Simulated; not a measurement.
A plane-wave DFT run (scalar-relativistic PAW potentials unless the input names others): input and command.

```yaml
crystal:
  lattice:
    - [1.5073680768, -2.7558636708, 0.0]
    - [1.5073680768, 2.7558636708, 0.0]
    - [0.0, 0.0, 6.3130741055]
  atoms:
    - { symbol: H, position: [0.5546204706, 0.4453795294, 0.9786775911] }
    - { symbol: H, position: [0.4453795294, 0.5546204706, 0.0213224089] }
    - { symbol: H, position: [0.4453795294, 0.5546204706, 0.4786775911] }
    - { symbol: H, position: [0.5546204706, 0.4453795294, 0.5213224089] }
basis:
  ecutwfc: 420
kpoints:
  mp_grid: { grid: [8, 8, 4] }
hamiltonian:
  xc: pbesol
scf:
  occupations: { method: gaussian, width: 0.02 }
  mixing: { algorithm: anderson, beta: 0.005, ndim: 1 }
  max_iter: 60
output:
  forces: true
  eigenvalues: true
  stress: true
```

```bash
dft run input.yaml --threads 1 --pin off --max-ram 1331MiB --backend cpu --events-out ev --progress --plain --runs-dir out
```

Abridged log:
```
Basis set: ecut = 420 eV, 1013 PW (Γ), exchange–correlation on 48×48×90 points (8 copies of the dense FFT grid, shifted against one another)
Bands: 6, of which v1, the nominal top of the filled ones, is band 2 counted from 1 (1 counted from 0)
Symmetry: 8 space group operations
k-points: 63 of 256
SCF iter   1: F=—  HF=-62.041683 eV  |F-HF|=—  |Δ(HF+E_count)|=         —  Δρ=2.53e-3  dr2=2.36e-3  ethr=1.77e-3  ⟨swp⟩=3.7  Hψ=3026  notcnv=0
SCF iter   2: F=—  HF=-62.041748 eV  |F-HF|=—  |Δ(HF+E_count)|=   6.51e-5  Δρ=2.43e-3  dr2=2.19e-3  ethr=5.91e-5  ⟨swp⟩=1.0  Hψ=882  notcnv=0
SCF iter   3: F=—  HF=-62.041737 eV  |F-HF|=—  |Δ(HF+E_count)|=   1.13e-5  Δρ=2.41e-3  dr2=2.15e-3  ethr=5.49e-5  ⟨swp⟩=1.0  Hψ=378  notcnv=0
SCF iter   4: F=—  HF=-62.041724 eV  |F-HF|=—  |Δ(HF+E_count)|=   1.26e-5  Δρ=2.39e-3  dr2=2.12e-3  ethr=5.38e-5  ⟨swp⟩=1.0  Hψ=378  notcnv=0
SCF iter   5: F=—  HF=-62.041712 eV  |F-HF|=—  |Δ(HF+E_count)|=   1.23e-5  Δρ=2.38e-3  dr2=2.09e-3  ethr=5.30e-5  ⟨swp⟩=1.0  Hψ=378  notcnv=0
SCF iter   6: F=—  HF=-62.041700 eV  |F-HF|=—  |Δ(HF+E_count)|=   1.21e-5  Δρ=2.36e-3  dr2=2.06e-3  ethr=5.23e-5  ⟨swp⟩=1.0  Hψ=378  notcnv=0
SCF iter   7: F=—  HF=-62.041688 eV  |F-HF|=—  |Δ(HF+E_count)|=   1.20e-5  Δρ=2.34e-3  dr2=2.04e-3  ethr=5.16e-5  ⟨swp⟩=1.0  Hψ=378  notcnv=0
SCF iter   8: F=—  HF=-62.041676 eV  |F-HF|=—  |Δ(HF+E_count)|=   1.14e-5  Δρ=2.33e-3  dr2=2.01e-3  ethr=5.09e-5  ⟨swp⟩=1.0  Hψ=378  notcnv=0
   ...
SCF iter  27: F=—  HF=-62.041507 eV  |F-HF|=—  |Δ(HF+E_count)|=   6.79e-6  Δρ=2.06e-3  dr2=1.57e-3  ethr=3.97e-5  ⟨swp⟩=1.0  Hψ=378  notcnv=0
SCF iter  28: F=—  HF=-62.041501 eV  |F-HF|=—  |Δ(HF+E_count)|=   6.57e-6  Δρ=2.04e-3  dr2=1.55e-3  ethr=3.92e-5  ⟨swp⟩=1.0  Hψ=378  notcnv=0
SCF iter  29: F=—  HF=-62.041494 eV  |F-HF|=—  |Δ(HF+E_count)|=   6.36e-6  Δρ=2.03e-3  dr2=1.53e-3  ethr=3.87e-5  ⟨swp⟩=1.0  Hψ=378  notcnv=0
SCF iter  30: F=—  HF=-62.041488 eV  |F-HF|=—  |Δ(HF+E_count)|=   6.15e-6  Δρ=2.02e-3  dr2=1.51e-3  ethr=3.82e-5  ⟨swp⟩=1.0  Hψ=378  notcnv=0
SCF iter  31: F=—  HF=-62.041482 eV  |F-HF|=—  |Δ(HF+E_count)|=   6.30e-6  Δρ=2.01e-3  dr2=1.49e-3  ethr=2.50e-5  ⟨swp⟩=1.0  Hψ=945  notcnv=0
Mixer restart at iter 31: flushing history
iteration 31: the SCF's residuals had fallen too slowly under its mixing. It goes on by minimising its free energy, and can end on another state than longer mixing would; under `scf.algorithm: density_mixing` no SCF does so, but by `scf.convergence.dm_fallback`
SCF iter  32: F=—  HF=-62.041862 eV  |F-HF|=—  |Δ(HF+E_count)|=   3.80e-4  Δρ=3.68e-4  dr2=3.78e-5  ethr=2.50e-5  ⟨swp⟩=1.9  Hψ=4544  notcnv=0
SCF iter  33: F=-62.041849 eV  HF=-62.041849 eV  |F-HF|=3.82e-8  |Δ(HF+E_count)|=   1.27e-5  Δρ=6.50e-6  dr2=1.53e-8  ethr=2.50e-9  ⟨swp⟩=4.1  Hψ=2199  notcnv=0
SCF iter  34: F=-62.041849 eV  HF=-62.041849 eV  |F-HF|=3.81e-8  |Δ(HF+E_count)|=  1.32e-12  Δρ=6.50e-6  dr2=1.53e-8  ethr=3.84e-10  ⟨swp⟩=1.3  Hψ=1216  notcnv=0
SCF 1 converged in 34 iterations: F = -62.041849 eV  dr2 = 1.53e-8
SCF converged after 34 iterations
Free energy (F): -62.041849 eV
Harris-Foulkes:  -62.041849 eV  (|F-HF|=3.81e-8)
Internal energy: -62.041849 eV  (E = F + TS)
E sigma→0 (E₀):  -62.041849 eV
Fermi energy:    -4.111347 eV
--- Forces (eV/Å), atoms counted from 1 ---
  atom   1  H      0.00000000    -4.17645306    -1.87464045
  atom   2  H      0.00000000     4.17645306     1.87464045
  atom   3  H      0.00000000     4.17645306    -1.87464045
  atom   4  H      0.00000000    -4.17645306     1.87464045
--- Stress (GPa, compression-positive) ---
        0.316642       0.000000       0.000000
        0.000000      15.456963       0.000000
        0.000000       0.000000       3.228490
  P = ⅓ Tr σ = 6.3340 GPa (63.340 kbar)
```

One setting here is unusual or wrong in general: mixing far too weak (scf.mixing: not typed → {"algorithm": "anderson", "beta": 0.005, "ndim": 1}). For this cell it did little harm to the result: the run converged in 34 SCF iterations (reference: 6) with an energy at zero smearing within 0.01 meV/atom of the reference's, pressure 6.33 GPa, largest force 4.578 eV/Å, gap on the mesh 9.07 eV. A reference run from the same start on usual settings converged with pressure 6.33 GPa, largest force 4.578 eV/Å, gap on the mesh 9.07 eV.

Of two timed runs behind this (inputs of 4 atoms), the shorter took 1.7 s of wall time and the longer 4.6 s, on one thread (processor not recorded). Of these: PBEsol single point, 1.7 s. The program was a development build.
